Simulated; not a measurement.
Space group P6_3/mmc (No. 194). a = 2.983 Å, b = 2.983 Å, c = 5.569 Å, α = 90.00°, β = 90.00°, γ = 120.00°
| atom | site | symmetry | x | y | z |
| --- | --- | --- | --- | --- | --- |
| Nb | 2c | -6m2 | 0.3333 | 0.6667 | 0.2500 |
| N | 2a | -3m. | 0.0000 | 0.0000 | 0.0000 |

Equation of state of this NbN structure (not necessarily the ground state), with shape and atoms relaxed at each volume where symmetry leaves them free. It has no gap at any of these volumes. Method: DFT PBE, scalar-relativistic, plane waves, PAW.

Cutoff 420 eV; k points 18×18×8 on the computed 4-atom cell (Γ-centred); Gaussian smearing, width 0.10 eV; no spin polarisation.

```tsv
V (Å³/atom)	E − E(largest V) (meV/atom)	P (GPa)
9.443	101.75	53.18
9.765	12.10	36.51
10.087	-46.63	22.33
10.409	-79.05	10.27
10.731	-89.08	0.00
11.053	-80.03	-8.74
11.375	-54.77	-16.18
11.804	0.00	-24.39
```

Question: Fit a third-order Birch–Murnaghan equation to E(V).

Answer: V0 = 10.73 Å³/atom, B0 = 315 GPa, B0' = 4.3.

This form isn't the usual stable structure of the compound.

Wall-clock times with 4 atoms in the input, where recorded: PBE fixed-volume relaxation (7 runs), 15 to 18 s each; PBE cell relaxation, 62 s. They ran on one thread of Arm Neoverse V2. Each time covers all that its run computed. The hosts were shared, and the program was a development build.
